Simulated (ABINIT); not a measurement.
# Au (Fm-3m) in ABINIT: further runs, part 2 of 2

ABINIT 10.8.3 (patched build). The steps go on from the part before.

**6. Equation of state, PBE**

File run.abi:

```
# Datasets: one volume each
ndtset 7
getwfk -1
scalecart1 3*0.9795861087
scalecart2 3*0.9864848297
scalecart3 3*0.9932883884
scalecart4 3*1.0000000000
scalecart5 3*1.0066227096
scalecart6 3*1.0131594038
scalecart7 3*1.0196128224

# Pseudopotentials
pp_dirpath "./"
pseudos "Au_ONCV_PBE-1.2.upf"

# Structure
acell 3*1.0
rprim
     0.0000000000     3.8455926636     3.8455926636
     3.8455926636     0.0000000000     3.8455926636
     3.8455926636     3.8455926636     0.0000000000
ntypat 1
znucl 79
natom 1
typat 1
xred
     0.0000000000     0.0000000000     0.0000000000

# Plane-wave basis
ecut 35.0

# k points
kptopt 1
ngkpt 11 11 11
nshiftk 1
shiftk 0.0 0.0 0.0

# Exchange and correlation
ixc 11

# Bands and occupations
nband 14
occopt 3
tsmear 0.00183747

# SCF cycle
nstep 100
tolvrs 1.0e-10

# Output
iomode 3
prtwf 1
prtden 0
prteig 0
prtebands 0
enunit 2
```

Potentials or basis: SG15 NC PBE v1.2.

Run with:

```sh
abinit run.abi > log 2>&1
```

run.abo:

```text
.Version 10.8.3 of ABINIT
 DATASET    1 : space group Fm -3 m (#225); Bravais cF (face-center cubic)
================================================================================
 Values of the parameters that define the memory need for DATASET  1.
     intxc =       0    ionmov =       0      iscf =       7    lmnmax =       8
     lnmax =       8     mgfft =      30  mpssoang =       4    mqgrid =    3001
     natom =       1  nloc_mem =       1    nspden =       1   nspinor =       1
    nsppol =       1      nsym =      48    n1xccc =       0    ntypat =       1
    occopt =       3   xclevel =       2
       mpw =        1067          nfft =       27000          nkpt =          56
================================================================================
================================================================================
[... 61 lines left out ...]
 DATASET    7 : space group Fm -3 m (#225); Bravais cF (face-center cubic)
================================================================================
 Values of the parameters that define the memory need for DATASET  7.
     intxc =       0    ionmov =       0      iscf =       7    lmnmax =       8
     lnmax =       8     mgfft =      30  mpssoang =       4    mqgrid =    3001
     natom =       1  nloc_mem =       1    nspden =       1   nspinor =       1
    nsppol =       1      nsym =      48    n1xccc =       0    ntypat =       1
    occopt =       3   xclevel =       2
       mpw =        1219          nfft =       27000          nkpt =          56
================================================================================
================================================================================

--------------------------------------------------------------------------------
------------- Echo of variables that govern the present computation ------------
--------------------------------------------------------------------------------
 -outvars: echo values of preprocessed input variables --------
            acell      1.0000000000E+00  1.0000000000E+00  1.0000000000E+00 Bohr
              amu      1.96966540E+02
             ecut      3.50000000E+01 Hartree
           enunit           2
           getwfk          -1
                       outvar_i_n : Printing only first  50 k-points.
              ixc          11
           jdtset        1    2    3    4    5    6    7
                       outvar_i_n : Printing only first  50 k-points.
         kptrlatt       11    0    0      0   11    0      0    0   11
          kptrlen1     5.86021543E+01
          kptrlen2     5.90148591E+01
          kptrlen3     5.94218710E+01
          kptrlen4     5.98233823E+01
          kptrlen5     6.02195752E+01
          kptrlen6     6.06106223E+01
          kptrlen7     6.09966877E+01
            natom           1
            nband          14
           ndtset           7
            ngfft          30      30      30
             nkpt          56
            nstep         100
             nsym          48
           ntypat           1
                       prtocc : prtvol=0, do not print more k-points.
           occopt           3
           prtden           0
        prtebands           0
           prteig           0
            rprim1     0.0000000000E+00  3.7670891530E+00  3.7670891530E+00
                       3.7670891530E+00  0.0000000000E+00  3.7670891530E+00
                       3.7670891530E+00  3.7670891530E+00  0.0000000000E+00
            rprim2     0.0000000000E+00  3.7936188238E+00  3.7936188238E+00
                       3.7936188238E+00  0.0000000000E+00  3.7936188238E+00
                       3.7936188238E+00  3.7936188238E+00  0.0000000000E+00
            rprim3     0.0000000000E+00  3.8197825393E+00  3.8197825393E+00
                       3.8197825393E+00  0.0000000000E+00  3.8197825393E+00
                       3.8197825393E+00  3.8197825393E+00  0.0000000000E+00
            rprim4     0.0000000000E+00  3.8455926636E+00  3.8455926636E+00
                       3.8455926636E+00  0.0000000000E+00  3.8455926636E+00
                       3.8455926636E+00  3.8455926636E+00  0.0000000000E+00
            rprim5     0.0000000000E+00  3.8710609071E+00  3.8710609071E+00
                       3.8710609071E+00  0.0000000000E+00  3.8710609071E+00
                       3.8710609071E+00  3.8710609071E+00  0.0000000000E+00
            rprim6     0.0000000000E+00  3.8961983703E+00  3.8961983703E+00
                       3.8961983703E+00  0.0000000000E+00  3.8961983703E+00
                       3.8961983703E+00  3.8961983703E+00  0.0000000000E+00
            rprim7     0.0000000000E+00  3.9210155895E+00  3.9210155895E+00
                       3.9210155895E+00  0.0000000000E+00  3.9210155895E+00
                       3.9210155895E+00  3.9210155895E+00  0.0000000000E+00
          spgroup         225
           tolvrs      1.00000000E-10
           tsmear      1.83747000E-03 Hartree
            typat      1
                       outvars : Printing only first  50 k-points.
            znucl       79.00000

================================================================================

 chkinp: Checking input parameters for consistency, jdtset=   1.

 chkinp: Checking input parameters for consistency, jdtset=   2.
[... 33 lines left out ...]
 getcut: wavevector=  0.0000  0.0000  0.0000  ngfft=  30  30  30
         ecut(hartree)=     35.000   => boxcut(ratio)=   2.11682

--- Pseudopotential description ------------------------------------------------
- pspini: atom type   1  psp file is ./Au_ONCV_PBE-1.2.upf
12 -101130 3 -1 602                           pspcod,pspxc,lmax,lloc,mmax
     nproj     2     2     2     2

   6.19756844E+02                                ecore*ucvol(ha*bohr**3)
--------------------------------------------------------------------------------

================================================================================

--- !BeginCycle
iteration_state: {dtset: 1, }
solver: {iscf: 7, nstep: 100, nline: 4, wfoptalg: 0, }
tolerances: {tolvrs: 1.00E-10, }
...
[... 1008 lines left out ...]
-Cartesian components of stress tensor (GPa)         [Pressure=  8.0427E-01 GPa]
- sigma(1 1)= -8.04269033E-01  sigma(3 2)=  0.00000000E+00
- sigma(2 2)= -8.04269033E-01  sigma(3 1)=  0.00000000E+00
- sigma(3 3)= -8.04269033E-01  sigma(2 1)=  0.00000000E+00

== END DATASET(S) ==============================================================
================================================================================

 -outvars: echo values of variables after computation  --------
            acell      1.0000000000E+00  1.0000000000E+00  1.0000000000E+00 Bohr
           etotal1    -1.3736099964E+02
           etotal2    -1.3736276061E+02
           etotal3    -1.3736412055E+02
           etotal4    -1.3736512704E+02
           etotal5    -1.3736582162E+02
           etotal6    -1.3736624120E+02
           etotal7    -1.3736641863E+02
            fcart1    -0.0000000000E+00 -0.0000000000E+00 -0.0000000000E+00
            fcart2    -0.0000000000E+00 -0.0000000000E+00 -0.0000000000E+00
            fcart3    -0.0000000000E+00 -0.0000000000E+00 -0.0000000000E+00
            fcart4    -0.0000000000E+00 -0.0000000000E+00 -0.0000000000E+00
            fcart5    -0.0000000000E+00 -0.0000000000E+00 -0.0000000000E+00
            fcart6    -0.0000000000E+00 -0.0000000000E+00 -0.0000000000E+00
            fcart7    -0.0000000000E+00 -0.0000000000E+00 -0.0000000000E+00
            rprim1     0.0000000000E+00  3.7670891530E+00  3.7670891530E+00
                       3.7670891530E+00  0.0000000000E+00  3.7670891530E+00
                       3.7670891530E+00  3.7670891530E+00  0.0000000000E+00
[... 17 lines left out ...]
                       3.9210155895E+00  3.9210155895E+00  0.0000000000E+00
           strten1    -8.6759312083E-04 -8.6759312083E-04 -8.6759312083E-04
                       0.0000000000E+00  0.0000000000E+00  0.0000000000E+00
           strten2    -6.8021650460E-04 -6.8021650460E-04 -6.8021650460E-04
                       0.0000000000E+00  0.0000000000E+00  0.0000000000E+00
           strten3    -5.1485381979E-04 -5.1485381979E-04 -5.1485381979E-04
                       0.0000000000E+00  0.0000000000E+00  0.0000000000E+00
           strten4    -3.6899264723E-04 -3.6899264723E-04 -3.6899264723E-04
                       0.0000000000E+00  0.0000000000E+00  0.0000000000E+00
           strten5    -2.4038160363E-04 -2.4038160363E-04 -2.4038160363E-04
                       0.0000000000E+00  0.0000000000E+00  0.0000000000E+00
           strten6    -1.2706168206E-04 -1.2706168206E-04 -1.2706168206E-04
                       0.0000000000E+00  0.0000000000E+00  0.0000000000E+00
           strten7    -2.7336548800E-05 -2.7336548800E-05 -2.7336548800E-05
                       0.0000000000E+00  0.0000000000E+00  0.0000000000E+00
 Calculation completed.
```

Results:

```
Equilibrium volume : 17.97 Å³/atom (rough: see the caveat)
Bulk modulus       : 141 GPa (rough)
```

Energy against volume, from the lowest point:
| volume (Å³/atom) | energy (meV/atom) |
| --- | --- |
| 15.843 | 147.46 |
| 16.181 | 99.54 |
| 16.518 | 62.53 |
| 16.855 | 35.15 |
| 17.192 | 16.25 |
| 17.529 | 4.83 |
| 17.866 | 0.00 |

Caveat: pressures at fixed basis lie under the slope of the energies; the minimum lies near or beyond the end of the volumes run.
